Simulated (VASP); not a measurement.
# Hf2S (P6_3/mmc) in VASP: single point with PBE

Aim: the single point of Hf2S with PBE.

Everything below comes from runs of VASP 6.6.1. Logs are shortened: lines on timing, memory, paths and dates and some standing lists are left out, and cuts for length are marked.

### 1 The crystal as given

Symmetry: P6_3/mmc, No. 194, hexagonal system. Conventional cell: a = 3.388 Å, b = 3.388 Å, c = 11.805 Å, α = 90.00°, β = 90.00°, γ = 120.00°. Around Hf (site symmetry 3m) lie 3 S at 2.63 Å. S (site symmetry -6m2) has 6 Hf at 2.63 Å as nearest neighbours.

The cell comes from a database or a generator and needn't be the stable form of this composition.

### 2 Single point, PBE

INCAR reads:

```
ALGO = Fast
EDIFF = 1E-6
ENCUT = 520
GGA = PE
ISIF = 2
ISMEAR = 0
LASPH = T
LCHARG = F
LREAL = F
LWAVE = F
NBANDS = 35
NELM = 100
PREC = Accurate
SIGMA = 0.1
```

KPOINTS reads:

```
k-points
0
Gamma
  12 12 4
```

POSCAR reads:

```
Hf2S
1.0
    3.3879990029      0.0000000000      0.0000000000
   -1.6939995015      2.9340932045      0.0000000000
    0.0000000000      0.0000000000     11.8045453214
Hf S
4 2
Direct
    0.6666666667      0.3333333333      0.8993776954
    0.3333333333      0.6666666667      0.3993776954
    0.6666666667      0.3333333333      0.6006223046
    0.3333333333      0.6666666667      0.1006223046
    0.0000000000      0.0000000000      0.7500000000
    0.0000000000      0.0000000000      0.2500000000
```

Potentials or basis: VASP PAW PBE potentials, release 64 (Hf_pv, S).

On the command line:

```console
$ cat potpaw_PBE.64/Hf_pv/POTCAR potpaw_PBE.64/S/POTCAR > POTCAR
$ mpirun -np 1 vasp_std > vasp.out
```

OUTCAR:

```text
EDIFF = 1E-6
   ENCUT = 520
   GGA = PE
   ISIF = 2
   ISMEAR = 0
   LASPH = T
   LREAL = F
   NELM = 100
   PREC = Accurate

 ion  position               nearest neighbor table
   1  0.667  0.333  0.899-   5 2.63   5 2.63   5 2.63   4 3.08   4 3.08   4 3.08   3 3.53
   2  0.333  0.667  0.399-   6 2.63   6 2.63   6 2.63   3 3.08   3 3.08   3 3.08   4 3.53
   3  0.667  0.333  0.601-   5 2.63   5 2.63   5 2.63   2 3.08   2 3.08   2 3.08   1 3.53
   4  0.333  0.667  0.101-   6 2.63   6 2.63   6 2.63   1 3.08   1 3.08   1 3.08   2 3.53
   5  0.000  0.000  0.750-   1 2.63   3 2.63   1 2.63   3 2.63   1 2.63   3 2.63
   6  0.000  0.000  0.250-   2 2.63   4 2.63   2 2.63   4 2.63   2 2.63   4 2.63

  LATTYP: Found a hexagonal cell.
 ALAT       =     3.3879990029
 C/A-ratio  =     3.4842233753

  Lattice vectors:

 A1 = (   3.3879990029,   0.0000000000,   0.0000000000)
 A2 = (  -1.6939995015,   2.9340932045,   0.0000000000)
 A3 = (   0.0000000000,   0.0000000000,  11.8045453214)

Analysis of symmetry for initial positions (statically):
=====================================================================
 Subroutine PRICEL returns:
 Original cell was already a primitive cell.

 Routine SETGRP: Setting up the symmetry group for a
 hexagonal supercell.

 Subroutine GETGRP returns: Found 24 space group operations
 (whereof 12 operations were pure point group operations)
 out of a pool of 24 trial point group operations.

The static configuration has the point symmetry D_3d.
 The point group associated with its full space group is D_6h.

Analysis of symmetry for dynamics (positions and initial velocities):
=====================================================================
 Subroutine PRICEL returns:
 Original cell was already a primitive cell.

 Routine SETGRP: Setting up the symmetry group for a
 hexagonal supercell.

 Subroutine GETGRP returns: Found 24 space group operations
 (whereof 12 operations were pure point group operations)
 out of a pool of 24 trial point group operations.

The dynamic configuration has the point symmetry D_3d.
 The point group associated with its full space group is D_6h.

 Subroutine INISYM returns: Found 24 space group operations
 (whereof 12 operations are pure point group operations),
 and found     1 'primitive' translations

----------------------------------------------------------------------------------------

                                     Primitive cell

  volume of cell :     117.3455

  direct lattice vectors                    reciprocal lattice vectors
     3.387999003  0.000000000  0.000000000     0.295159473  0.170410401  0.000000000
    -1.693999502  2.934093204  0.000000000     0.000000000  0.340820802  0.000000000
     0.000000000  0.000000000 11.804545321     0.000000000  0.000000000  0.084713131

  length of vectors
     3.387999003  3.387999003 11.804545321     0.340820802  0.340820802  0.084713131

  position of ions in fractional coordinates (direct lattice)
     0.666666667  0.333333333  0.899377695
     0.333333333  0.666666667  0.399377695
     0.666666667  0.333333333  0.600622305
     0.333333333  0.666666667  0.100622305
     0.000000000  0.000000000  0.750000000
     0.000000000  0.000000000  0.250000000

  ion indices of the primitive-cell ions
   primitive index   ion index
                 1           1
                 2           2
                 3           3
                 4           4
                 5           5
                 6           6

----------------------------------------------------------------------------------------

 KPOINTS: k-points

Automatic generation of k-mesh.
 Grid dimensions read from file:
 generate k-points for:   12   12    4

 Generating k-lattice:

  Cartesian coordinates                     Fractional coordinates (reciprocal lattice)
     0.024596623  0.014200867  0.000000000     0.083333333 -0.000000000  0.000000000
     0.000000000  0.028401734  0.000000000     0.000000000  0.083333333  0.000000000
     0.000000000  0.000000000  0.021178283     0.000000000  0.000000000  0.250000000

  Length of vectors
     0.028401734  0.028401734  0.021178283

  Shift w.r.t. Gamma in fractional coordinates (k-lattice)
     0.000000000  0.000000000  0.000000000

 Subroutine IBZKPT returns following result:
 ===========================================

 Found     57 irreducible k-points:

 Following reciprocal coordinates:
            Coordinates               Weight
  0.000000  0.000000  0.000000      1.000000
  0.083333  0.000000  0.000000      6.000000
  0.166667  0.000000  0.000000      6.000000
  0.250000  0.000000  0.000000      6.000000
  0.333333 -0.000000  0.000000      6.000000
  0.416667 -0.000000  0.000000      6.000000
[... 16 lines left out ...]
  0.250000  0.000000  0.250000     12.000000
  0.333333 -0.000000  0.250000     12.000000
 [... further k-points ...]
   k-points           NKPTS =     57   k-points in BZ     NKDIM =     57   number of bands    NBANDS=     35
   number of dos      NEDOS =    301   number of ions     NIONS =      6
   total plane-waves  NPLWV =  70560
   dimension x,y,z NGX =    28 NGY =   28 NGZ =   90
   dimension x,y,z NGXF=    56 NGYF=   56 NGZF=  180
   ions per type =               4   2
   NGX,Y,Z   is equivalent  to a cutoff of  13.74, 13.74, 12.67 a.u.
   NGXF,Y,Z  is equivalent  to a cutoff of  27.48, 27.48, 25.35 a.u.
 SYSTEM =  unknown system
   PREC   = accura    normal or accurate (medium, high low for compatibility)
   ISTART =      0    job   : 0-new  1-cont  2-samecut
   ICHARG =      2    charge: 1-file 2-atom 10-const
   ISPIN  =      1    spin polarized calculation?
   LNONCOLLINEAR =      F non collinear calculations
   LSORBIT =      F    spin-orbit coupling
   LASPH  =      T    aspherical Exc in radial PAW
   ENCUT  =  520.0 eV  38.22 Ry    6.18 a.u.   6.30  6.30 21.95*2*pi/ulx,y,z
   NELM   =    100;   NELMIN=  2; NELMDL= -5     # of ELM steps
   EDIFF  = 0.1E-05   stopping-criterion for ELM
[... 8 lines left out ...]
   TEBEG  =    0.0;   TEEND  =   0.0 temperature during run
   PSTRESS=    0.0 pullay stress
   NELECT =      52.0000    total number of electrons
   NUPDOWN=      -1.0000    fix difference up-down
   EMIN   =  10.00;   EMAX   =-10.00  energy-range for DOS
   EFERMI =   0.00;   METHOD = LEGACY
   ISMEAR =     0;   SIGMA  =   0.10  broadening in eV -4-tet -1-fermi 0-gaus
   EFERMI_NEDOS =   21; number of points for ismear=-14 and -15
   IALGO  =     68    algorithm
   IMIX   =      4    mixing-type and parameters
     AMIX     =   0.40;   BMIX     =  1.00
     AMIX_MAG =   1.60;   BMIX_MAG =  1.00
  volume/ion in A,a.u.               =      19.56       131.98
  Fermi-wavevector in a.u.,A,eV,Ry     =   1.248113  2.358591 21.194955  1.557785
  Thomas-Fermi vector in A             =   2.382214
   LORBIT       =      0    0 simple, 1 ext, 2 COOP (PROOUT), +10 PAW based schemes
   GGA     = PE    functional components
   LHFCALC =     F    Hartree Fock is set to
   AEXX    =    0.0000 exact exchange contribution
   IVDW    =     0    specifies the selected vdW correction
   LEPSILON=     F    determine dielectric tensor
   LRPA    =     F    only Hartree local field effects (RPA)
 non-spin polarized calculation
 RMM-DIIS sequential band-by-band and
 Gauss-broadening in eV      SIGMA  =   0.10
  energy-cutoff  :      520.00
  volume of cell :      117.35
 maximum number of plane-waves:      3177
 NGX is ok and might be reduce to    28
   NGX = 13   NGY = 13   NGZ = 43

 number of electron      51.9999998 magnetization

 Free energy of the ion-electron system (eV)
  ---------------------------------------------------
  ext. energy  EPLUGINS =         0.00000000
  ---------------------------------------------------
  free energy    TOTEN  =       -54.13773438 eV

  energy without entropy =      -54.12238411  energy(sigma->0) =      -54.13005925

 E-fermi :   6.3469     XC(G=0): -11.3136

 val. band max:        6.3276310886   @ k =   0.3333   0.2500   0.0000
 cond. band min:       6.3674333059   @ k =   0.0833   0.0833   0.0000
 fundamental gap:      0.0398022173
 Fermi energy:         6.3469090874

 k-point     1 :       0.0000    0.0000    0.0000
  band No.  band energies     occupation
      1     -25.0181      2.00000
      2     -24.9089      2.00000
      3     -24.5973      2.00000
      4     -24.5200      2.00000
      5     -24.5200      2.00000
      6     -24.5114      2.00000
[... 27 lines left out ...]
     34       8.8948      0.00000
     35       9.0748      0.00000

 k-point     2 :       0.0833    0.0000    0.0000
  band No.  band energies     occupation
      1     -25.0088      2.00000
      2     -24.9019      2.00000
      3     -24.6243      2.00000
      4     -24.5558      2.00000
      5     -24.5275      2.00000
      6     -24.5189      2.00000
[... 27 lines left out ...]
     34       8.7449      0.00000
     35       9.1125      0.00000

 k-point     3 :       0.1667    0.0000    0.0000
  band No.  band energies     occupation
      1     -24.9839      2.00000
      2     -24.8837      2.00000
      3     -24.6889      2.00000
      4     -24.6340      2.00000
      5     -24.5476      2.00000
      6     -24.5386      2.00000
[... 27 lines left out ...]
     34       8.8346      0.00000
     35       8.9429      0.00000
[... 723 lines left out ...]
 k-point    23 :       0.2500    0.0000    0.2500
  band No.  band energies     occupation
      1     -24.9424      2.00000
      2     -24.8820      2.00000
      3     -24.7599      2.00000
      4     -24.7290      2.00000
      5     -24.5863      2.00000
      6     -24.5727      2.00000
[... 27 lines left out ...]
     34       8.9800      0.00000
     35       9.2593      0.00000

 k-point    24 :       0.3333   -0.0000    0.2500
  band No.  band energies     occupation
      1     -24.9226      2.00000
      2     -24.8760      2.00000
      3     -24.8381      2.00000
      4     -24.8122      2.00000
      5     -24.6378      2.00000
      6     -24.6060      2.00000
[... 27 lines left out ...]
     34       9.3268      0.00000
     35       9.7271      0.00000

 [... further k-points ...]
[... 5 lines left out ...]
  --------------------------------------------------------------------------------------
  -------------------------------------------------------------------------------------
  Total       -0.4428883     -0.4428883     -0.4780206      0.0000000      0.0000000      0.0000000
  in kB       -6.0469769     -6.0469769     -6.5266570      0.0000000      0.0000000      0.0000000
  external PRESSURE =      -6.2068703 kB  Pullay stress =       0.0000000 kB

 VOLUME and BASIS-vectors are now :
 -----------------------------------------------------------------------------
  energy-cutoff  :      520.00
  volume of cell :      117.35
      direct lattice vectors                 reciprocal lattice vectors
     3.387999003  0.000000000  0.000000000     0.295159473  0.170410401  0.000000000
    -1.693999502  2.934093204  0.000000000     0.000000000  0.340820802  0.000000000
     0.000000000  0.000000000 11.804545321     0.000000000  0.000000000  0.084713131

 POSITION                                       TOTAL-FORCE (eV/Angst)
 -----------------------------------------------------------------------------------
      1.69400      0.97803     10.61674         0.000000      0.000000     -0.019013
     -0.00000      1.95606      4.71447        -0.000000     -0.000000     -0.019013
      1.69400      0.97803      7.09007        -0.000000      0.000000      0.019013
     -0.00000      1.95606      1.18780        -0.000000      0.000000      0.019013
      0.00000      0.00000      8.85341         0.000000     -0.000000     -0.000000
      0.00000      0.00000      2.95114         0.000000     -0.000000      0.000000
 -----------------------------------------------------------------------------------
    total drift:                                0.000000      0.000000     -0.000000

  FREE ENERGIE OF THE ION-ELECTRON SYSTEM (eV)
  ---------------------------------------------------
  free  energy   TOTEN  =       -54.1377343810 eV

  energy  without entropy=      -54.1223841117  energy(sigma->0) =      -54.13005925
```

Run time: 7.6 min. Hardware: 1 thread of AMD EPYC 7R43 (Zen 3), shared host; peak memory 0.32 GiB.

What came out:

- Free energy: -54.1377 eV
- Pressure: -0.6 GPa
- Largest force: 0.019 eV/Å
- Band gap on the k mesh: none (metal or under the smearing width)

Forces on the atoms (eV/Å):
```
Hf   0.000  0.000 -0.019
Hf   0.000  0.000 -0.019
Hf   0.000  0.000  0.019
Hf   0.000  0.000  0.019
S    0.000  0.000  0.000
S    0.000  0.000  0.000
```

Levels at points of the mesh, in eV from the Fermi level:
| k point | band 22 | band 23 | band 24 | band 25 | band 26 | band 27 | band 28 | band 29 | band 30 | band 31 |
| --- | --- | --- | --- | --- | --- | --- | --- | --- | --- | --- |
| (0.00, 0.00, 0.00) | -3.03 | -1.68 | -0.20 | -0.08 | 0.43 | 0.43 | 0.52 | 0.52 | 0.79 | 0.79 |
| (0.50, 0.00, 0.00) | -2.40 | -1.85 | -1.38 | -1.27 | -0.81 | -0.50 | 0.82 | 0.97 | 2.42 | 3.18 |
| (0.00, 0.00, 0.50) | -3.42 | -1.23 | -1.23 | 0.37 | 0.37 | 0.37 | 0.37 | 1.32 | 1.32 | 1.53 |
| (0.50, 0.00, 0.50) | -2.34 | -1.78 | -1.78 | -1.08 | -1.08 | 0.29 | 0.29 | 1.36 | 1.36 | 3.71 |
